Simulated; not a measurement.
Si: band structure with PBE

The system is Si.

```
Si
1.0
     2.62054    0.00000    0.00000
    -1.31027    2.26946    0.00000
     0.00000    0.00000    2.46635
Si
1
Direct
  0.00000 0.00000 0.00000
```

This isn't the form of Si at room conditions, which is diamond.

| Property | Result |
| --- | --- |
| Program | unnamed code |
| Task | band structure |
| Functional | PBE |
| Potentials or basis | built-in PAW |
| Cutoff | 420 eV (not typed: the program's choice for these potentials) |
| k mesh | 12 × 12 × 11 |
| Occupations | fermi-dirac, width 0.05 eV |
| Spin | no spin polarisation |
| Path | [["G", "M", "K", "G", "A", "L", "H", "A"], ["L", "M"], ["K", "H"]] |
| Points for each segment of the path | 14 |

```yaml
Pressure: 3.1 GPa
Band_gap_on_the_k_mesh: none (metal or under the smearing width)
```

Stress tensor (GPa, compression positive):
```
1.64 0.00 0.00
0.00 1.64 0.00
0.00 0.00 5.98
```

Levels at the corners of the path, in eV from the Fermi level:
| point | band 1 | band 2 | band 3 | band 4 | band 5 | band 6 | band 7 |
| --- | --- | --- | --- | --- | --- | --- | --- |
| Γ | -14.11 | 7.53 | 8.04 | 10.41 | 10.41 | 12.29 | 12.29 |
| M | -7.60 | -6.78 | 5.19 | 6.54 | 12.93 | 15.16 | 17.01 |
| K | -5.68 | -4.55 | -4.55 | 13.95 | 15.49 | 17.30 | 17.30 |
| Γ | -14.11 | 7.53 | 8.04 | 10.41 | 10.41 | 12.29 | 12.29 |
| A | -9.21 | -7.19 | 14.04 | 14.04 | 15.02 | 15.02 | 16.53 |
| L | -2.91 | -2.08 | -1.86 | 1.50 | 8.86 | 12.45 | 12.45 |
| H | -1.00 | -0.76 | -0.76 | 1.08 | 3.84 | 3.84 | 22.66 |
| A | -9.21 | -7.19 | 14.04 | 14.04 | 15.02 | 15.02 | 16.53 |
| L | -2.91 | -2.08 | -1.86 | 1.50 | 8.86 | 12.45 | 12.45 |
| M | -7.60 | -6.78 | 5.19 | 6.54 | 12.93 | 15.16 | 17.01 |
| K | -5.68 | -4.55 | -4.55 | 13.95 | 15.49 | 17.30 | 17.30 |
| H | -1.00 | -0.76 | -0.76 | 1.08 | 3.84 | 3.84 | 22.66 |

It took 0.75 s on 2 threads of Arm Neoverse V2 (shared host), peak memory 0.25 GiB.
